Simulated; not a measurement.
Geometry optimisation: input, command and trajectory.

```yaml
crystal:
  lattice:
    - [3.9073988795, 0.0, 0.0]
    - [0.0, 3.9073988795, 0.0]
    - [0.0, 0.0, 6.9572141782]
  atoms:
    - { symbol: Ca, position: [0.5, 0.0, 0.1930368902] }
    - { symbol: Ca, position: [0.0, 0.5, 0.8069631098] }
    - { symbol: Cl, position: [0.5, 0.0, 0.6458072041] }
    - { symbol: Cl, position: [0.0, 0.5, 0.3541927959] }
    - { symbol: F, position: [0.0, 0.0, 0.0] }
    - { symbol: F, position: [0.5, 0.5, 0.0] }
basis:
  ecutwfc: 420
kpoints:
  mp_grid: { grid: [6, 6, 4] }
hamiltonian:
  xc: pbe
  dispersion: d3bj
scf:
  occupations: { method: gaussian, width: 0.02 }
output:
  forces: true
  stress: true
  eigenvalues: true
relax:
  adjacent_minimum: "off"
  f_tol: 0.005
  max_steps: 50
  cell: { stress_tol: 0.05 }
```

```bash
dft run input.yaml --threads 1 --pin off --max-ram 2560MiB --backend cpu --events-out ev --progress --plain --runs-dir out
```

The calculation used an electronic-structure code, DFT PBE+D3(BJ), scalar-relativistic, plane waves, PAW.

Of 9 frames 8 are shown, positions in Å and forces in eV/Å; the SCF threshold varies from step to step. Steps run on the plane waves of an earlier cell, with a Pulay correction in the pressure. The basis is chosen afresh for the last frame, the zero of the energies, and at times for earlier ones too; energy and pressure step there, also at an unchanged geometry.

```xyz
6
Lattice="3.9074 0.0000 0.0000 0.0000 3.9074 0.0000 0.0000 0.0000 6.9572" Properties=species:S:1:pos:R:3:forces:R:3 pbc="T T T" step=1 free_energy_over_end_meV_per_atom=4.60 pressure_GPa=-1.96
Ca    1.9537    0.0000    1.3430    0.0000    0.0000    0.0078
Ca    0.0000    1.9537    5.6142    0.0000    0.0000   -0.0078
Cl    1.9537    0.0000    4.4930    0.0000    0.0000   -0.0071
Cl    0.0000    1.9537    2.4642    0.0000    0.0000    0.0071
F     0.0000    0.0000    0.0000    0.0000    0.0000    0.0000
F     1.9537    1.9537    0.0000    0.0000    0.0000    0.0000
6
Lattice="3.8560 0.0000 0.0000 0.0000 3.8560 0.0000 0.0000 0.0000 6.8514" Properties=species:S:1:pos:R:3:forces:R:3 pbc="T T T" step=2 free_energy_over_end_meV_per_atom=-0.40 pressure_GPa=0.24
Ca    1.9280    0.0000    1.3523    0.0000    0.0000   -0.0687
Ca    0.0000    1.9280    5.4991    0.0000    0.0000    0.0687
Cl    1.9280    0.0000    4.4088    0.0000    0.0000   -0.0364
Cl    0.0000    1.9280    2.4426    0.0000    0.0000    0.0364
F     0.0000    0.0000    0.0000    0.0000    0.0000    0.0000
F     1.9280    1.9280    0.0000    0.0000    0.0000    0.0000
6
Lattice="3.8671 0.0000 0.0000 0.0000 3.8671 0.0000 0.0000 0.0000 6.8404" Properties=species:S:1:pos:R:3:forces:R:3 pbc="T T T" step=3 free_energy_over_end_meV_per_atom=-0.59 pressure_GPa=0.04
Ca    1.9335    0.0000    1.3411    0.0000    0.0000    0.0203
Ca    0.0000    1.9335    5.4992    0.0000    0.0000   -0.0203
Cl    1.9335    0.0000    4.3961    0.0000    0.0000    0.0078
Cl    0.0000    1.9335    2.4443    0.0000    0.0000   -0.0078
F     0.0000    0.0000    0.0000    0.0000    0.0000    0.0000
F     1.9335    1.9335    0.0000    0.0000    0.0000    0.0000
6
Lattice="3.8738 0.0000 0.0000 0.0000 3.8738 0.0000 0.0000 0.0000 6.8185" Properties=species:S:1:pos:R:3:forces:R:3 pbc="T T T" step=4 free_energy_over_end_meV_per_atom=-0.65 pressure_GPa=0.01
Ca    1.9369    0.0000    1.3376    0.0000    0.0000    0.0186
Ca    0.0000    1.9369    5.4810    0.0000    0.0000   -0.0186
Cl    1.9369    0.0000    4.3850    0.0000    0.0000   -0.0164
Cl    0.0000    1.9369    2.4335    0.0000    0.0000    0.0164
F     0.0000    0.0000    0.0000    0.0000    0.0000    0.0000
F     1.9369    1.9369    0.0000    0.0000    0.0000    0.0000
6
Lattice="3.8767 0.0000 0.0000 0.0000 3.8767 0.0000 0.0000 0.0000 6.8020" Properties=species:S:1:pos:R:3:forces:R:3 pbc="T T T" step=5 free_energy_over_end_meV_per_atom=-0.71 pressure_GPa=0.01
Ca    1.9384    0.0000    1.3376    0.0000    0.0000    0.0052
Ca    0.0000    1.9384    5.4643    0.0000    0.0000   -0.0052
Cl    1.9384    0.0000    4.3700    0.0000    0.0000   -0.0032
Cl    0.0000    1.9384    2.4320    0.0000    0.0000    0.0032
F     0.0000    0.0000    0.0000    0.0000    0.0000    0.0000
F     1.9384    1.9384    0.0000    0.0000    0.0000    0.0000
6
Lattice="3.8777 0.0000 0.0000 0.0000 3.8777 0.0000 0.0000 0.0000 6.7987" Properties=species:S:1:pos:R:3:forces:R:3 pbc="T T T" step=6 free_energy_over_end_meV_per_atom=-0.71 pressure_GPa=-0.01
Ca    1.9389    0.0000    1.3384    0.0000    0.0000   -0.0048
Ca    0.0000    1.9389    5.4603    0.0000    0.0000    0.0048
Cl    1.9389    0.0000    4.3668    0.0000    0.0000    0.0000
Cl    0.0000    1.9389    2.4320    0.0000    0.0000    0.0000
F     0.0000    0.0000    0.0000    0.0000    0.0000    0.0000
F     1.9389    1.9389    0.0000    0.0000    0.0000    0.0000
6
Lattice="3.8777 0.0000 0.0000 0.0000 3.8777 0.0000 0.0000 0.0000 6.7987" Properties=species:S:1:pos:R:3:forces:R:3 pbc="T T T" step=7 free_energy_over_end_meV_per_atom=0.01 pressure_GPa=-0.11
Ca    1.9389    0.0000    1.3384    0.0000    0.0000   -0.0048
Ca    0.0000    1.9389    5.4603    0.0000    0.0000    0.0048
Cl    1.9389    0.0000    4.3668    0.0000    0.0000   -0.0001
Cl    0.0000    1.9389    2.4320    0.0000    0.0000    0.0001
F     0.0000    0.0000    0.0000    0.0000    0.0000    0.0000
F     1.9389    1.9389    0.0000    0.0000    0.0000    0.0000
6
Lattice="3.8774 0.0000 0.0000 0.0000 3.8774 0.0000 0.0000 0.0000 6.7883" Properties=species:S:1:pos:R:3:forces:R:3 pbc="T T T" step=9 free_energy_over_end_meV_per_atom=0.00 pressure_GPa=-0.01
Ca    1.9387    0.0000    1.3370    0.0000    0.0000    0.0000
Ca    0.0000    1.9387    5.4513    0.0000    0.0000    0.0000
Cl    1.9387    0.0000    4.3593    0.0000    0.0000   -0.0003
Cl    0.0000    1.9387    2.4290    0.0000    0.0000    0.0003
F     0.0000    0.0000    0.0000    0.0000    0.0000    0.0000
F     1.9387    1.9387    0.0000    0.0000    0.0000    0.0000
```

Run time: the PBE+D3(BJ) cell relaxation behind this (6 atoms in its input) needed 61 s of wall time on one thread (processor not recorded). The program was a development build.
